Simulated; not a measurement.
## What a change of settings does: HfS

First run: DFT, PBE, PAW with the program's default frozen-core files, scalar-relativistic.

Command: `dft run input.yaml --threads 2 --pin off --max-ram 5120MiB --backend cpu --events-out ev --progress --plain --runs-dir out` It took 34 s on 2 threads of Arm Neoverse V1, on a shared host, peak memory 0.43 GiB.

```yaml
crystal:
  lattice:
    - [3.3851959966, 0.0, 0.0]
    - [-1.6925979983, 2.9316657298, 0.0]
    - [0.0, 0.0, 3.42923596]
  atoms:
    - { symbol: Hf, position: [0.0, 0.0, 0.0] }
    - { symbol: S, position: [0.6666666667, 0.3333333333, 0.5] }
kpoints:
  mp_grid: { grid: [14, 14, 12] }
scf:
  occupations: { method: fermi_dirac, width: 0.05 }
hamiltonian:
  xc: pbe
  pseudopotentials: { kind: paw }
output:
  forces: true
  stress: true
  write_density: true
  write_potential: true
  elf: true
  volumetric_format: npy
relax:
  f_tol: 0.005
  max_steps: 50
  cell: {}
```

The cell is Materials Project entry mp-1206743, used as a structure alone.

This run: cell and atoms relaxed.

It converges in 27 SCF iterations over all geometries at a pressure of 0.00 GPa, ending at 17.26 Å³/atom, cutoff 420 eV.

The input is then changed:

```diff
 scf:
-  occupations: { method: fermi_dirac, width: 0.05 }
+  occupations: { method: cold, width: 0.005 }
+  lower_state_search: light
 hamiltonian:
```

Task: Predict the outcome of the changed run.

Result: It converges in 26 SCF iterations over all geometries at a pressure of 0.00 GPa, ending at 17.26 Å³/atom, cutoff 420 eV, free energy +0.4 meV/atom against the first run's.
